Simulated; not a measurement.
**One structure, 5 elements: MnPt3, FePt3, NiPt3, ZnPt3, GaPt3**

Plane-wave DFT with scalar-relativistic PAW potentials, cutoff 420 eV, Γ-centred meshes chosen by cell and gap, Gaussian smearing with energies taken to zero width. Every cell was relaxed (cell and atoms) in a run of its own, within the symmetry of its start. Functional: PBE+D3(BJ).

All members share space group Pm-3m and the same sites; only the element on one set of sites changes (Mn, Fe, Ni, Zn, Ga). Members needn't be the stable form of their composition. Energies over the elements, where given, are against the elements' standard states in the same functional (H₂, N₂, O₂ and halogens uncorrected, Hg as a solid). The first member:

Space group Pm-3m (No. 221). a = 3.886 Å, b = 3.886 Å, c = 3.886 Å, α = 90.00°, β = 90.00°, γ = 90.00°
```
atom site symmetry x y z
  Mn    1a m-3m  0.0000  0.0000  0.0000
  Pt    3c    4/mm.m  0.0000  0.5000  0.5000
```

```csv
compound,V (Å³/atom),a (Å),largest moment (μB)
MnPt3,14.67,3.886,3.74
NiPt3,14.12,3.836,0.66
ZnPt3,14.65,3.884,no spin
GaPt3,14.83,3.900,no spin
```

**Question.** Predict the member with Fe.

**Answer.** V (Å³/atom) 14.51, a (Å) 3.872, largest moment (μB) 3.28. Interpolating linearly in position along the row between Mn and Ni would give 14.49 Å³/atom (0.2 % too small). Over the whole series the volume has no steady trend along the row (least for Ni); all are metallic on the mesh. Moments appear for Mn, Fe, Ni, and a moment swells a cell.

Spin-orbit coupling is left out, which matters for the bands of heavy elements. An atom lies near a switch of its D3 coefficient C6 between reference coordination numbers, so the dispersion energy changes steeply there and can make or shift the minimum. Magnetic cells started from one order each; another order can shift an energy by tens of meV per atom.

Timing: 5 timed runs behind this (PBE+D3(BJ) cell relaxation; inputs of 4 atoms) took 48 s to 2.9 min of wall time each (median 62 s), on one thread of various AMD EPYC and Arm Neoverse processors. Launch command: `dft run input.yaml --threads 1 --pin off --max-ram 2560MiB --backend cpu --events-out ev --progress --plain --runs-dir out`. The hosts were shared, so the times are rough. The program was a development build.
